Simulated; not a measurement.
# What DFT gives for NbN

```
Nb N
1.0
     1.46029    2.52930    0.00000
    -1.46029    2.52930    0.00000
     0.00000    0.00000    2.77157
Nb N
1 1
Direct
  0.33330 0.33340 0.50000
  0.00000 0.00000 0.00000
```

The numbers come from plane-wave PAW DFT: PBE, no spin polarisation, 420 eV, 13×13×12 Γ-centred k points, fermi-dirac occupations (width 0.1 eV). Nothing was relaxed.

**Question.** Is there a gap?

**Answer.** It is a metal, with about 0.23 states/eV a cell as the mean within 0.25 eV of the Fermi level, mostly Nb d (78 %) and N p (15 %).

**Question.** Give the Bader charges.

**Answer.** Bader charges in e: Nb +1.53, N -1.53. In the mean Nb gives up most and N takes most.

**Question.** Is the cell too large or too small?

**Answer.** The pressure is 25.2 GPa (compression positive), so with the atoms held at these fractions the cell would first expand. The principal stresses 18.5, 18.5, 38.6 GPa differ, so its shape would change too.

**Question.** What do density and ELF say about some of the short contacts?

**Answer.** Nb–N at 2.18 Å: least valence density 0.59 e/Å³ and ELF 0.25 there. Both are smooth PAW fields, read partly inside the augmentation spheres.

**Question.** Is it stable against the elements?

**Answer.** -1.07 eV an atom against the elements' usual phases (free molecules for gases, crystals otherwise, with no correction for O₂ or N₂), so it is bound against them; other compounds may still compete. Relaxing would lower it.

Origin: a database entry at a rescaled volume. Caveats: atoms or cell far from equilibrium.

The run behind this (2 atoms in its input) took 17 s (wall time) on one thread (processor not recorded). The program was a development build.
